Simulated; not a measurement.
All cells below were computed with PBE (plane-wave PAW, no spin polarisation, atoms fixed as given).

Problem. Rank them by formation energy per atom at these unrelaxed geometries, against the elements' usual phases, most negative first.
A.
LaAl2Pt3 (420 eV, 7×7×8 mesh on the cell that ran, as a rule the primitive one, fermi-dirac 0.1 eV)
```
Al La Pt
1.0
     2.69979    4.67617    0.00000
    -2.69979    4.67617    0.00000
     0.00000    0.00000    4.38661
Al La Pt
2 1 3
Cartesian
  -0.0003 3.1176 0.0000
  -0.0003 6.2347 0.0000
  0.0000 0.0000 0.0000
  0.0000 4.6762 2.1933
  1.3499 2.3381 2.1933
  -1.3499 2.3381 2.1933
```
B.
NaAu2 (420 eV, 8×8×8 mesh on the cell that ran, as a rule the primitive one, fermi-dirac 0.1 eV)
Space group Fd-3m:1 (No. 227). a = 7.745 Å, b = 7.745 Å, c = 7.745 Å, α = 90.00°, β = 90.00°, γ = 90.00°
| atom | site | symmetry | x | y | z |
| --- | --- | --- | --- | --- | --- |
| Au | 16c | .-3m | 0.1250 | 0.1250 | 0.1250 |
| Na | 8b | -43m | 0.0000 | 0.0000 | 0.5000 |
C.
LuAg4 (420 eV, 8×8×8 mesh on the cell that ran, as a rule the primitive one, fermi-dirac 0.1 eV)
```cif
data_structure
_symmetry_space_group_name_H-M 'I4/m'
_symmetry_Int_Tables_number 87
_cell_length_a 6.7371
_cell_length_b 6.7371
_cell_length_c 4.2002
_cell_angle_alpha 90.000
_cell_angle_beta 90.000
_cell_angle_gamma 90.000
_cell_volume 190.64
loop_
_atom_site_label
_atom_site_type_symbol
_atom_site_symmetry_multiplicity
_atom_site_Wyckoff_symbol
_atom_site_fract_x
_atom_site_fract_y
_atom_site_fract_z
_atom_site_occupancy
Ag1 Ag 8 h 0.70000 0.90000 0.50000 1
Lu1 Lu 2 a 0.00000 0.00000 0.00000 1
```

Solution. A (-0.96 eV), B (-0.34 eV), C (-0.22 eV).

Origins: LaAl2Pt3, a known structure type with other elements, at an estimated volume; LuAg4, a database entry at a rescaled volume; NaAu2, a known structure type with other elements, at an estimated volume.

Time and hardware: 3 timed runs behind this (inputs of 5 to 6 atoms) took 46 to 69 s of wall time each, on one thread (processor not recorded). The program was a development build.
